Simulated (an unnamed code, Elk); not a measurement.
## unnamed-code LAPW against Elk on NaCl

```
CELL_PARAMETERS angstrom
0.00000 2.83175 2.83175
2.83175 0.00000 2.83175
2.83175 2.83175 0.00000
ATOMIC_POSITIONS crystal
Na 0.00000 0.00000 0.00000
Cl 0.50000 0.50000 0.50000
```

Atoms are numbered in the order listed.

The cell is a measured one (Crystallography Open Database entry 4320809); the temperature and pressure of the measurement aren't taken into account, and nothing was relaxed. It was measured hot, at 423 K.

Methods: DFT, PBE, all-electron LAPW, scalar-relativistic (unnamed code); DFT, PBE, all-electron APW+lo, Dirac cores, scalar-relativistic bands (Elk 11.2.3 with local patches).

For LAPW: a Γ-centred 7×7×7 k mesh, Fermi–Dirac smearing of 0.03 eV, basis error target 0.25 meV/atom, no spin polarisation. Elk uses a Γ-centred 9×9×9 k mesh, Fermi–Dirac smearing of 0.0136 eV, R·Kmax = 8 on the mean sphere radius, lmax = 10; local orbitals for empty d or f shells were added to the species files.

Levels are in eV from the valence-band top of each run, named by the unnamed code's filling and matched by band index.

```
                                         quantity  unnamed    Elk  difference
                                    band gap (eV)   5.060   5.082      +0.022
third level below zero at K (0.375, 0.375, 0.750)  -1.375  -1.368      +0.007
  highest filled level at K (0.375, 0.375, 0.750)  -0.483  -0.481      +0.002
third level below zero at X (0.500, 0.000, 0.500)  -1.625  -1.617      +0.008
  highest filled level at X (0.500, 0.000, 0.500)  -0.583  -0.581      +0.002
    lowest empty level at X (0.500, 0.000, 0.500)   7.480   7.498      +0.018
```

Problem. How closely do the listed levels (all under 8 eV) agree, and where least?

Solution. On average within 8 meV; the largest difference is 18 meV, for the lowest empty level at X (0.500, 0.000, 0.500). Mesh, smearing or basis can differ between the runs, so the differences give a measure of numerical error and don't rank the programs.

Wall times with 2 atoms in the input: unnamed code, 6.7 s on one thread (processor not recorded). The times give a sense of scale. Some hosts were shared, so the times are rough. The unnamed code was a development build.
